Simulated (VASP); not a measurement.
# HfCo: single point with r2SCAN

Crystal: HfCo.

```
CELL_PARAMETERS angstrom
3.15743 0.00000 0.00000
0.00000 3.15743 0.00000
0.00000 0.00000 3.15743
ATOMIC_POSITIONS crystal
Hf 0.50000 0.50000 0.50000
Co 0.00000 0.00000 0.00000
```

```json
{
  "Program": "VASP 6.6.1",
  "Task": "single point",
  "Functional": "r2SCAN",
  "Potentials or basis": "VASP PAW PBE potentials, release 64 (Hf_pv, Co)",
  "Cutoff": "520 eV",
  "k mesh": "11 × 11 × 11",
  "Occupations": "fermi-dirac, width 0.047 eV",
  "Spin": "no spin polarisation"
}
```

| Quantity | Value |
| --- | --- |
| Pressure | -5.4 GPa |
| Band gap on the k mesh | none (metal or under the smearing width) |
| Valence electrons inside the program's atomic spheres | Hf 8.43; Co 8.35 |

Levels at points of the mesh, in eV from the Fermi level:
| k point | band 6 | band 7 | band 8 | band 9 | band 10 | band 11 | band 12 | band 13 |
| --- | --- | --- | --- | --- | --- | --- | --- | --- |
| (0.00, 0.00, 0.00) | -3.81 | -1.48 | -1.48 | -1.48 | 1.28 | 1.28 | 5.50 | 5.50 |

It took 80 s on 1 thread of Intel(R) Xeon(R) Platinum 8375C CPU @ 2.90GHz (Ice Lake), on a shared host, peak memory 0.16 GiB.

Caveat: the PAW data sets were made with another functional, which shifts forces and pressure a little; tetrahedron occupations give inexact forces and stress in metals. Spin polarisation is off, so any magnetic state and its effect on volume and gap are missing.
